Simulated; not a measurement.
A plane-wave DFT run (scalar-relativistic PAW potentials unless the input names others): input and command.

```yaml
crystal:
  lattice:
    - [3.0397168033, 0.0, 0.0]
    - [-1.5198584016, 2.6324719719, 0.0]
    - [0.0, 0.0, 4.7100458739]
  atoms:
    - { symbol: Nb, position: [0.6666666667, 0.3333333333, 0.2492620958] }
    - { symbol: Nb, position: [0.3333333333, 0.6666666667, 0.7507379042] }
    - { symbol: "N", position: [0.0, 0.0, 0.5] }
basis:
  ecutwfc: 420
kpoints:
  mp_grid: { grid: [18, 18, 10] }
hamiltonian:
  xc: pbe
scf:
  occupations: { method: gaussian, width: 0.1 }
  max_iter: 60
output:
  forces: true
  eigenvalues: true
  stress: true
relax:
  adjacent_minimum: "off"
  f_tol: 0.01
  max_steps: 2
  cell: { stress_tol: 0.1, fix: [volume] }
```

```bash
dft run input.yaml --threads 1 --pin off --max-ram 2560MiB --backend cpu --events-out ev --progress --plain --runs-dir out
```

Abridged log:
```
The last accepted step is kept in <dir> (removed where the run ends without a failure and the disk answers)
Pseudopotentials: kind: paw
Pseudopotential: Nb, paw, valence charge 13, recommended cutoff 420 eV (normal)
Pseudopotential: N, paw, valence charge 5, recommended cutoff 420 eV (normal)
Functional definition: PBE
Crystal: 3 atoms, lattice volume = 37.690 Å³
Basis set: ecut = 420 eV, 747 PW (Γ), exchange–correlation on 48×48×64 points (8 copies of the dense FFT grid, shifted against one another)
Bands: 20, of which v1, the nominal top of the filled ones, is band 16 counted from 1 (15 counted from 0)
Symmetry: 12 space group operations
Space group: P-3m1 (ITA 164), of the structure as read, at distance tolerance 3.4e-5 Å
k-points: 330 of 3240
Initial density: superposition of atomic densities (neutral atoms: chi_scale 0, normalization atom), corrected by the library's trained network
Initial wavefunctions: pseudopotential atomic-orbital guess
Functional: x = pbe(κ = 0.804, μ = 0.21951497), c = pbe(β = 0.06672455)
SCF iter   1: F=—  HF=-9490.725393 eV  |F-HF|=—  |Δ(HF+E_count)|=         —  Δρ=5.70e-3  dr2=7.15e-3  ethr=1.77e-3  ⟨swp⟩=5.0  Hψ=29145  notcnv=0
SCF iter   2: F=—  HF=-9490.724310 eV  |F-HF|=—  |Δ(HF+E_count)|=   1.08e-3  Δρ=3.35e-3  dr2=2.87e-3  ethr=2.31e-5  ⟨swp⟩=1.0  Hψ=9243  notcnv=0
SCF iter   3: F=—  HF=-9490.724160 eV  |F-HF|=—  |Δ(HF+E_count)|=   1.50e-4  Δρ=7.30e-4  dr2=4.09e-4  ethr=9.25e-6  ⟨swp⟩=2.3  Hψ=9480  notcnv=0
SCF iter   4: F=—  HF=-9490.724080 eV  |F-HF|=—  |Δ(HF+E_count)|=   8.03e-5  Δρ=2.16e-4  dr2=3.37e-5  ethr=1.32e-6  ⟨swp⟩=2.0  Hψ=9452  notcnv=0
SCF iter   5: F=—  HF=-9490.724085 eV  |F-HF|=—  |Δ(HF+E_count)|=   4.95e-6  Δρ=6.28e-5  dr2=1.08e-6  ethr=1.09e-7  ⟨swp⟩=2.1  Hψ=9614  notcnv=0
SCF iter   6: F=-9490.724085 eV  HF=-9490.724085 eV  |F-HF|=1.23e-8  |Δ(HF+E_count)|=   4.45e-8  Δρ=1.43e-5  dr2=2.49e-8  ethr=3.23e-10  ⟨swp⟩=4.0  Hψ=27135  notcnv=0
SCF 1 converged in 6 iterations: F = -9490.724085 eV  dr2 = 2.49e-8
relax step   1: F+E_penalty+E_count = -9490.72408514 eV  Δ(F+E_penalty+E_count) = +0.000e0 eV  max|allowed force component| = 2.637e-1 eV/Å  Δτ_max = 0.0000 Å  P = +27.678 GPa  Ω = 37.690 Å³  fix = [volume]  reactions: volume +27.678 GPa (6 SCF iters, dr2 threshold 1.00e-7 eV, accepted)
Basis set: ecut = 420 eV, 735 PW (Γ), exchange–correlation on 48×48×64 points (8 copies of the dense FFT grid, shifted against one another)
Initial density: handed on by an earlier stage of this run
Initial wavefunctions: those handed on with the density
SCF iter   1: F=—  HF=-9490.725778 eV  |F-HF|=—  |Δ(HF+E_count)|=         —  Δρ=3.05e-3  dr2=6.27e-3  ethr=2.05e-5  ⟨swp⟩=2.1  Hψ=37752  notcnv=0
SCF iter   2: F=—  HF=-9490.724730 eV  |F-HF|=—  |Δ(HF+E_count)|=   1.05e-3  Δρ=1.04e-3  dr2=5.56e-4  ethr=2.02e-5  ⟨swp⟩=2.0  Hψ=9061  notcnv=0
SCF iter   3: F=—  HF=-9490.724595 eV  |F-HF|=—  |Δ(HF+E_count)|=   1.35e-4  Δρ=5.45e-4  dr2=6.83e-5  ethr=1.79e-6  ⟨swp⟩=2.0  Hψ=10509  notcnv=0
SCF iter   4: F=—  HF=-9490.724603 eV  |F-HF|=—  |Δ(HF+E_count)|=   8.24e-6  Δρ=2.15e-4  dr2=6.27e-6  ethr=2.20e-7  ⟨swp⟩=2.1  Hψ=7827  notcnv=0
SCF iter   5: F=—  HF=-9490.724603 eV  |F-HF|=—  |Δ(HF+E_count)|=   2.04e-7  Δρ=3.22e-5  dr2=1.38e-7  ethr=2.02e-8  ⟨swp⟩=1.1  Hψ=6760  notcnv=0
SCF iter   6: F=—  HF=-9490.724604 eV  |F-HF|=—  |Δ(HF+E_count)|=   8.92e-7  Δρ=3.30e-6  dr2=1.14e-9  ethr=4.45e-10  ⟨swp⟩=2.8  Hψ=12090  notcnv=0
SCF iter   7: F=-9490.724604 eV  HF=-9490.724604 eV  |F-HF|=2.36e-11  |Δ(HF+E_count)|=  7.24e-10  Δρ=2.43e-7  dr2=3.07e-11  ethr=1.00e-12  ⟨swp⟩=4.1  Hψ=22855  notcnv=0
SCF 2 converged in 7 iterations: F = -9490.724604 eV  dr2 = 3.07e-11
relax step   2: F+E_penalty+E_count = -9490.72460392 eV  Δ(F+E_penalty+E_count) = -5.188e-4 eV  max|allowed force component| = 1.810e-1 eV/Å  Δτ_max = 0.0140 Å  P = +26.730 GPa  Ω = 37.690 Å³  energy of the carried Pulay correction = +2.034e-17 eV  fix = [volume]  reactions: volume +26.730 GPa (7 SCF iters, accepted)
Step failed. What follows is not a result of the run: it is the report of the last solve that finished, which converged after 7 SCF iterations.
Free energy (F): -9490.724604 eV
Harris-Foulkes:  -9490.724604 eV  (|F-HF|=2.36e-11)
Internal energy: -9490.718040 eV  (E = F + TS)
E sigma→0 (E₀):  -9490.721322 eV
Entropy (-TS):   -0.006564 eV (-2.188 meV/atom)
Fermi energy:    20.167380 eV
--- Forces (eV/Å), atoms counted from 1 ---
  atom   1  Nb     0.00000000     0.00000000     0.18101251
  atom   2  Nb     0.00000000     0.00000000    -0.18101251
  atom   3  N      0.00000000     0.00000000     0.00000000
--- Stress (GPa, compression-positive) ---
       25.765020       0.000000       0.000000
        0.000000      25.765020       0.000000
        0.000000       0.000000      27.881810
  P = ⅓ Tr σ = 26.4706 GPa (264.706 kbar)
End of that report.
this run last wrote the structure of step 2 to <dir>
```

Question: What should be changed?

Answer: The fault is too few relaxation steps (relax.max_steps: 30 → 2, the first being the value of the sound run). Setting it back cures it. The log, from which this was withheld above, says: «Error: variable-cell relaxation did not converge after 2 steps: max|allowed force component| = 1.81e-1 eV/Å (threshold 1.0e-2), largest principal stress residual = 1.41e0 GPa on the free part of the cell (threshold 1.0e-1). Raise `relax.max_steps` over both its present limit and 2, loosen the thresholds …» The run stopped without converging. A reference run from the same start on usual settings converged, and the end of its own relaxation has pressure 27.01 GPa, largest force 0.004 eV/Å, no gap on the mesh (its cell was held, or driven to that pressure on purpose).

The run took 24 s on 1 thread of Intel(R) Xeon(R) Processor @ 2.70GHz, with other jobs on the host, peak memory 0.51 GiB.